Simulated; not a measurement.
# SiRu: response to uniaxial strain along a

The task here is to estimate one member of a computed series from the others.

Computed with an electronic-structure code (DFT PBE, scalar-relativistic, plane waves, PAW, unless a step's input says otherwise).

2 further runs of the same task are left out: 2 set aside as unsound or not needed.

**The starting structure**

Symmetry: Pm-3m, No. 221, cubic system. Conventional cell: a = 2.936 Å, b = 2.936 Å, c = 2.936 Å, α = 90.00°, β = 90.00°, γ = 90.00°. Si (site symmetry m-3m) has 8 Ru at 2.54 Å as nearest neighbours. Ru (site symmetry m-3m) has 8 Si at 2.54 Å as nearest neighbours.

As a file:

```cif
data_structure
_symmetry_space_group_name_H-M 'P 1'
_symmetry_Int_Tables_number 1
_cell_length_a 2.9360
_cell_length_b 2.9360
_cell_length_c 2.9360
_cell_angle_alpha 90.000
_cell_angle_beta 90.000
_cell_angle_gamma 90.000
_cell_volume 25.31
loop_
_atom_site_label
_atom_site_type_symbol
_atom_site_fract_x
_atom_site_fract_y
_atom_site_fract_z
_atom_site_occupancy
Si1 Si 0.50000 0.50000 0.50000 1
Ru1 Ru 0.00000 0.00000 0.00000 1
```

It goes back to an entry of the Materials Project, which need not be the stable form.

This cell was relaxed beforehand with the same method: volume 12.65 Å³/atom, gap on the mesh none (metal).

The first run:

File input.yaml:

```yaml
crystal:
  lattice:
    - [2.9359697289, 0.0, 0.0]
    - [0.0, 2.9359697289, 0.0]
    - [0.0, 0.0, 2.9359697289]
  atoms:
    - { symbol: Si, position: [0.5, 0.5, 0.5] }
    - { symbol: Ru, position: [0.0, 0.0, 0.0] }
basis:
  ecutwfc: 420
kpoints:
  mp_grid: { grid: [14, 14, 14] }
hamiltonian:
  xc: pbe
scf:
  occupations: { method: gaussian, width: 0.1 }
output:
  forces: true
  stress: true
  eigenvalues: true
```

Among the steps run: Zero strain; At -2.0 %; Strain +2.0 %; At -4.0 %; At +4.0 %; Strain -6.0 %; At +6.0 %.

One of the session's tables, all rows but one given; the rest of the session is left out.

It belongs to the step «Energy and stress against strain (a metal throughout)». Lengths are those of the vectors of the cell that was run; stresses in GPa:

| strain (%) | ΔE (meV/atom) | a (Å) | b (Å) | c (Å) |
| --- | --- | --- | --- | --- |
| -6.0 | 72.5 | 2.760 | 2.976 | 2.976 |
| -4.0 | ? | ? | ? | ? |
| -2.0 | 7.2 | 2.877 | 2.949 | 2.949 |
| +0.0 | 0.0 | 2.936 | 2.936 | 2.936 |
| +2.0 | 6.6 | 2.995 | 2.924 | 2.924 |
| +4.0 | 25.1 | 3.053 | 2.912 | 2.912 |
| +6.0 | 53.5 | 3.112 | 2.900 | 2.900 |

Q: Estimate the row for strain (%) = -4.0 from the others.

Worked estimate for «ΔE (meV/atom)». A straight line through the neighbours (-6.0, 72.5) and (-2.0, 7.2) gives 72.5 + (7.2 − 72.5) × (-4.0 + 6.0) / (-2.0 + 6.0) = 39.9; a parabola fitted to 3 rows on both sides gives 31.4.

**Answer.** ΔE (meV/atom): 30.4; a (Å): 2.819; b (Å): 2.962; c (Å): 2.962. In «ΔE (meV/atom)» the line misses by +9.5 and the parabola by +1.0.

ΔE is over the unstrained cell. Stress in GPa, positive in compression, on the Cartesian axes of the input. 

Wall time of the runs with 2 atoms in the input: PBE single point, 3.6 s on one thread; PBE cell relaxation (7 runs), 5.9 to 44 s each on 1 to 2 threads. They ran on Arm Neoverse V1 (where recorded). This isn't a like-for-like benchmark. Some hosts were shared, and the program was a development build.
